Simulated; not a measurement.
## HgTe: a vibration from a frozen displacement

These are results of DFT PBE, scalar-relativistic, plane waves, PAW, not measurements. Cutoff 420 eV, Γ-centred 10×10×8 k-points, Gaussian smearing of 0.15 eV. Spin–orbit coupling is left out, which matters for the heavy elements here. No spin polarisation. Energies are free energies at this smearing, counted from the undisturbed cell; pressure is positive in compression.

Zero of the scan (relaxed at this level; this form isn't the usual structure):

```yaml
crystal:
  lattice:
    - [2.96643, -3.47839, 0.00000]
    - [2.96643, 3.47839, 0.00000]
    - [0.00000, 0.00000, 5.87818]
  atoms:
    - { symbol: Hg, position: [0.33194, 0.66806, 0.75000] }
    - { symbol: Hg, position: [0.66806, 0.33194, 0.25000] }
    - { symbol: Te, position: [0.77075, 0.22925, 0.75000] }
    - { symbol: Te, position: [0.22925, 0.77075, 0.25000] }
```

Every Te atom is moved by x along the Cartesian unit vector (0.707, 0.707, 0.000); the cell and all other atoms stay fixed. The cell's volume is 121.31 Å³; the moved atoms weigh 255.200 u together and the others 401.184 u.

| x (Å) | ΔE (meV/cell) | total force on the moved atoms along the move (eV/Å) | pressure (GPa) |
| --- | --- | --- | --- |
| -0.2000 | 68.61 | 0.6983 | 0.5338 |
| -0.1000 | 16.93 | 0.3400 | 0.1353 |
| 0.0000 | 0.00 | 0.0000 | 0.0028 |
| 0.0500 | 4.22 | -0.1689 | 0.0359 |
| 0.1500 | 38.29 | -0.5157 | 0.3011 |

Question: What frequency belongs to this motion?

Answer: The force constant is k = −dF/dx = 3.386 eV/Å², from the parabola through x = -0.1000, 0 and 0.0500. In every cell the moved atoms swing against the rest, so the mass is μ = m₁m₂/(m₁ + m₂) = 155.979 u, and ν̃ = 521.5 cm⁻¹ × √(|k|/μ) = 77 cm⁻¹. The pattern needn't be a normal mode: ν̃² is then a weighted mean of the squared nonzero frequencies at the zone centre of this cell, so it lies between the lowest and the highest of them.

Question: How far does the harmonic law reach?

Answer: At x = -0.200 Å, kx²/2 = 67.71 meV against the computed 68.61 meV (+1.3 %): the well is still close to harmonic there.

In a metal these slopes depend on the k mesh and the smearing.

The Te sublattice sits in a single, nearly parabolic well against Hg, and the low frequency of 77 cm⁻¹ reflects heavy atoms on both sides as much as moderate bond stiffness. Inversion exchanges the two Te sites, so opposite displacements are equivalent and no cubic term can appear. The slight stiffening at larger amplitude is therefore of even order, probably because short-range repulsion in the compressed Hg–Te contacts grows faster than the stretched ones weaken.

The direction lies midway between two orthorhombic axes, along each of which symmetry allows just one polar optical mode. The motion is thus an equal mixture of these two, and its squared frequency is the mean of theirs; 77 cm⁻¹ is a single spectral line only if they coincide.

The pressure rises roughly with the square of the displacement in either direction, which means that the force constant falls as the cell expands, so this motion should harden under compression. The positive curvature shows stability against this displacement only, not against shear or a change towards the zincblende form.

Timing: 5 of the runs behind this (PBE single point; inputs of 4 atoms) took 17 to 35 s of wall time each (median 33 s), on one thread of AMD EPYC 9R45 (Zen 5). Launch command: `dft run input.yaml --threads 1 --pin off --max-ram 2560MiB --backend cpu --events-out ev --progress --plain --runs-dir out`. The hosts were shared with other jobs. The program was a development build.
